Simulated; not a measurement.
## Sr₃ScB₃O₉, one structure, two calculations

Cell: an entry of the Crystallography Open Database (COD) whose atoms were relaxed with PBE, the cell held.

Space group R-3:H (No. 148); a = 12.1350, c = 9.1840 Å, γ = 120.00°.

```csv
site,Wyckoff,site symmetry,x,y,z
Sr,18f,1,0.7070,0.8038,0.6419
Sc7,3b,-3.,0.0000,0.0000,0.5000
Sc8,3a,-3.,0.0000,0.0000,0.0000
B,18f,1,0.1936,0.1370,0.7667
O15,18f,1,0.4889,0.7009,0.5277
O21,18f,1,0.6718,0.5984,0.5189
O27,18f,1,0.0528,0.1652,0.3807
```

One atom of each set is listed; the run and its k-mesh use a cell of 32 atoms with edges of 7.65, 7.65, 7.65 Å.

First run. Computed with an electronic-structure code: DFT, PBE, plane waves and PAW, scalar-relativistic, 420 eV cutoff, Γ-centred 3×3×3 k-points, Fermi–Dirac smearing 0.02 eV.

```json
{"site": "Sr", "V_zz (10²¹ V/m²)": "-4.41", "η": "0.51"}
{"site": "Sc7", "V_zz (10²¹ V/m²)": "1.33", "η": "0.00"}
{"site": "Sc8", "V_zz (10²¹ V/m²)": "-1.09", "η": "0.00"}
{"site": "B", "V_zz (10²¹ V/m²)": "2.56", "η": "0.17"}
{"site": "O15", "V_zz (10²¹ V/m²)": "-5.83", "η": "0.76"}
{"site": "O21", "V_zz (10²¹ V/m²)": "-6.20", "η": "0.45"}
{"site": "O27", "V_zz (10²¹ V/m²)": "-5.58", "η": "0.80"}
```

Second run. The same atoms and settings, except that the functional is r2SCAN and the cutoff is 500 eV.

Question: What does the second run give?

Answer: 

```csv
site,V_zz,η,change of V_zz
Sr,-4.52,0.53,-0.11
Sc7,1.38,0.00,+0.05
Sc8,-1.05,0.00,+0.04
B,2.69,0.17,+0.13
O15,-6.03,0.77,-0.20
O21,-6.33,0.47,-0.13
O27,-5.71,0.78,-0.13
```

The largest change of V_zz is on O15, from -5.83 to -6.03. In per cent, |V_zz| changes by +3 on Sr, -3 to +3 on Sc, +5 on B, +2 to +3 on O (all sites that start above 0.5).

Without spin–orbit coupling (the program notes it for Sr) the gradients can shift by some per cent, and by up to a factor of two, as the program warns.
For the second run: The largest force is 0.4 eV/Å, so the atoms aren't at the calculated equilibrium and relaxing them would move these values.

Of two timed runs behind this (inputs of 32 atoms), the shorter needed 77 s of wall time and the longer 2.3 min, on one thread of Arm Neoverse V2. Launch command: `dft run input.yaml --threads 1 --pin off --max-ram 3072MiB --backend cpu --events-out ev --progress --plain --runs-dir out`. The hosts were shared, and the program was a development build.
